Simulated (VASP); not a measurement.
## Si11C12 (a cell with a defect): single point with LDA

The system is Si11C12 (a cell with a defect).

```
Si C
1.0
     0.00000    6.53700    6.53700
     4.35800    0.00000    4.35800
     4.35800    4.35800    0.00000
Si C
11 12
Direct
  0.99687 0.99515 0.50575
  0.99673 0.50353 0.99770
  0.99659 0.50294 0.50576
  0.33652 0.99899 0.00075
  0.33807 0.99767 0.49751
  0.33795 0.49567 0.99981
  0.33374 0.49918 0.50118
  0.67432 0.99557 0.99753
  0.66736 0.99864 0.50251
  0.66723 0.50044 0.00099
  0.66820 0.49842 0.50059
  0.09349 0.14087 0.14304
  0.09381 0.13759 0.58227
  0.09375 0.57966 0.14039
  0.08360 0.62371 0.62623
  0.42634 0.11955 0.12142
  0.41559 0.12470 0.62820
  0.41544 0.62637 0.12683
  0.41821 0.62323 0.62532
  0.72675 0.13698 0.13911
  0.75078 0.12387 0.62533
  0.75062 0.62339 0.12610
  0.74913 0.62509 0.62742
```

```
Program                : VASP 6.6.1
Task                   : single point
Functional             : LDA
Potentials or basis    : VASP PAW LDA potentials, release 64 (Si, C)
Cutoff                 : 450 eV
k mesh                 : 2 × 3 × 3
Occupations            : gaussian, width 0.03 eV
Spin                   : collinear spin, ferromagnetic start
Starting moments       : [0.0, 0.0, 0.0, 0.0, 0.0, 0.0, 0.0, 0.0, 0.0, 0.0, 0.0, 0.5, 0.5, 0.5, 0.0, 0.0, 0.0, 0.0, 0.0, 0.5, 0.0, 0.0, 0.0] μB
Fixed moment           : 2 μB
Dq                     : 0
Further INCAR settings : LREAL = Auto; ALGO = Normal; EDIFF = 1e-05; NBANDS = 67; ISYM = 0
```

- Largest force: 0.154 eV/Å
- Net moment: 2.00 μB per cell
- Site moments: Si -0.00, -0.01, +0.01; C +0.15, +0.19, +0.01, +0.06, +0.03, +0.00, +0.31 μB
- Valence electrons inside the program's atomic spheres: Si 1.73, 1.72, 1.71, 1.70, 1.69; C 2.44, 2.55, 2.54, 2.48, 2.56

Forces in eV/Å, atoms in the order of the input:
```
Si   0.009 -0.005  0.057
Si   0.003  0.055  0.003
Si  -0.061 -0.014 -0.007
Si  -0.006 -0.005 -0.019
Si   0.042 -0.003 -0.028
Si   0.035 -0.025 -0.010
Si  -0.001  0.003 -0.011
Si   0.068  0.052  0.052
Si  -0.057 -0.057  0.069
Si  -0.063  0.061 -0.057
Si   0.001  0.002 -0.001
C    0.053  0.076  0.071
C   -0.091 -0.077  0.083
C   -0.098  0.071 -0.072
C   -0.007 -0.009 -0.006
C    0.042 -0.026 -0.028
C    0.015  0.000 -0.002
C    0.008 -0.002  0.007
C    0.001 -0.003 -0.006
C    0.089 -0.090 -0.088
C    0.011  0.008 -0.014
C    0.003 -0.006  0.011
C    0.003 -0.006 -0.008
```

Run time: 3.4 min on 4 MPI ranks on Intel(R) Xeon(R) Platinum 8488C (Sapphire Rapids), with other jobs on the host, peak memory 0.41 GiB a rank.

Caveat: the k mesh is coarse (spacing up to 0.42 Å⁻¹), so the values aren't converged; the total moment is fixed, so each spin has its own Fermi level.
